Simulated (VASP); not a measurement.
The system is ZrS.

```xyz
2
Lattice="0.0000 2.6250 2.6250 2.6250 0.0000 2.6250 2.6250 2.6250 0.0000" Properties=species:S:1:pos:R:3 pbc="T T T"
Zr    0.0000    0.0000    0.0000
S     2.6250    2.6250    2.6250
```

| Item | Value |
| --- | --- |
| Program | VASP 6.6.1 |
| Task | single point |
| Functional | PBEsol |
| Potentials or basis | VASP PAW PBE potentials, release 64 (Zr_sv, S) |
| Cutoff | 520 eV |
| k mesh | 9 × 9 × 9 |
| Occupations | fermi-dirac, width 0.05 eV |
| Spin | no spin polarisation |

On this cell: pressure -6.3 GPa; largest force zero by symmetry; band gap on the k mesh none (metal or under the smearing width).

The same run follows on a disturbed copy (atoms moved at random, drawn with an rms of 0.05 Å):

```
Zr S
1.0
     0.00000    2.62500    2.62500
     2.62500    0.00000    2.62500
     2.62500    2.62500    0.00000
Zr S
1 1
Direct
  0.00583 0.01484 0.98519
  0.50220 0.49260 0.49429
```

What does the disturbed cell give?

The energy (extrapolated to zero smearing) moves by +6.6 meV/atom; pressure -5.9 GPa; largest force 0.355 eV/Å; band gap on the k mesh none (metal or under the smearing width).

Forces in eV/Å, atoms in the order of the input:
```
Zr  -0.152  0.062 -0.314
S    0.152 -0.062  0.314
```

Stress tensor (GPa, compression positive):
```
-6.13  0.03 -0.13
 0.03 -6.35  0.05
-0.13  0.05 -5.33
```

Caveats: the PAW data sets were made with another functional, which shifts forces and pressure a little.

Of two timed runs behind this (PBEsol single point; inputs of 2 atoms), the shorter took 14 s of wall time and the longer 1.9 min, on one MPI rank of Intel Xeon Platinum 8488C (Sapphire Rapids). Launch command: `mpirun -np 1 vasp_std > vasp.out`. The hosts were shared, so the times are rough.
